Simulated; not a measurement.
**MoN2: moving N off its site**

MoN2, P4/mbm, a = 4.333 Å, c = 2.752 Å. The structure is a Materials Project entry; whether it is the stable form wasn't checked. The program: PBE, PAW, 420 eV, Γ-centred 12×12×18 mesh on 6 atoms, Gaussian smearing 0.15 eV; no spin polarisation.

```xyz
6
Lattice="4.3331 0.0000 0.0000 0.0000 4.3331 0.0000 0.0000 0.0000 2.7519" Properties=species:S:1:pos:R:3 pbc="T T T"
Mo    2.1665    2.1665    0.0000
Mo    0.0000    0.0000    0.0000
N     3.8473    1.6808    1.3759
N     0.4857    2.6523    1.3759
N     1.6808    0.4857    1.3759
N     2.6523    3.8473    1.3759
```

Atom 3 (N) moves by x along the unit vector (0.707, 0.707, 0.000), with its periodic images; all else is held. y is the free energy of the cell over the start, F the force along the path summed over the moved atoms.

| x (Å) | y (meV) | F (eV/Å) |
| --- | --- | --- |
| -0.200 | 571.1 | 5.10 |
| -0.160 | 381.9 | 4.35 |
| -0.120 | 224.9 | 3.48 |
| -0.040 | 27.8 | 1.35 |
| 0.000 | 0.0 | 0.01 |
| 0.080 | 131.7 | -3.51 |
| 0.160 | 605.4 | -8.68 |
| 0.200 | ? | ? |

Problem. Fit y = c2 x² + c3 x³ + c4 x⁴ to the energies of the other rows, give the force constant, and predict energy and force of the missing row.

Solution. Least squares on the rows shown. y = 18410 x² + 27327 x³ + 33515 x⁴. The force constant is 2 c2 = 36.8 eV/Å² (for all images moving together, not for a lone atom). The force −dy/dx at the missing row is -11.72 eV/Å (computed -12.17). At x = 0.200 the fit asked for gives 1008.6 meV. The run gave 1019.8 meV, so the fit is 11.2 meV too low, 1.1 % of the span of the series, against an rms of 0.7 meV on the fitted rows. The row lies outside the fitted range. With a term in x⁵ added, a fit to the same known rows predicts 1019.6 meV, so most of the miss is curvature that the known rows already hold.

Cost: 8 runs of about 3.6 core-minutes in all, on Intel Xeon 6975P-C (Granite Rapids) (shared hosts).